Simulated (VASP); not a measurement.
Runs of VASP 6.6.1 on FeSi2 (Linzhiite). It takes space group P4/mmm (No. 123, tetragonal). The conventional cell has a = 2.684 Å, b = 2.684 Å, c = 5.128 Å, α = 90.00°, β = 90.00°, γ = 90.00°. Around Fe (site symmetry 4/mmm) lie 8 Si at 2.35 Å and 4 Fe at 2.68 Å. Si (site symmetry 4mm) is surrounded by 4 Fe at 2.35 Å and 5 Si at 2.36 to 2.68 Å. 

| task | cell | k mesh | cutoff (eV) | k mesh for the DOS | occupations for the DOS | ions in elastic constants | mesh quality | gap on the mesh (eV) | pressure (GPa) | moment (μB) | largest force (eV/Å) |
| --- | --- | --- | --- | --- | --- | --- | --- | --- | --- | --- | --- |
| density of states | as given | 10 × 10 × 5 | 520 | 15 × 15 × 8 | tetrahedron | - | not flagged | - | - | 0.15 | - |
| elastic constants | relaxed | 5 × 5 × 3 | 600 | - | - | relaxed | coarse | - | - | 0.11 | - |
| core levels | as given | 10 × 10 × 5 | 520 | - | - | - | not flagged | none | 3.8 | 0.15 | 0.47 |
| atomic charges | as given | 10 × 10 × 5 | 520 | - | - | - | not flagged | none | 3.7 | 0.13 | 0.48 |
| electron localisation function | as given | 10 × 10 × 5 | 520 | - | - | - | not flagged | none | 3.7 | 0.13 | 0.48 |
| electric field gradients | as given | 10 × 10 × 5 | 520 | - | - | - | not flagged | none | 3.8 | 0.15 | 0.47 |
| phonons | relaxed | 7 × 7 × 4 | 600 | - | - | - | not flagged | - | - | (a) | - |

Alike in all rows: level PBE; potentials or basis VASP PAW PBE potentials, release 64 (Fe, Si); spin collinear, ferromagnetic start; smearing gaussian 0.02 eV.

Q: Fill in the values left out.

A: (a) 0.17.

Caveats: some runs use coarse meshes; tetrahedron occupations give inexact forces and stress in metals (some runs).

A gap of «none» marks a metal or a gap under the smearing width.

Cost: 7 timed runs behind this took 70 s to 11 min of wall time each (median 80 s), on one MPI rank of AMD EPYC 7R43 (Zen 3). Of these: PBE phonon run, 10 min; PBE elastic-constant run (3 atoms), 11 min. Launch command: `mpirun -np 1 vasp_std > vasp.out`. This isn't a like-for-like benchmark. The hosts were shared with other jobs, which can slow a run.
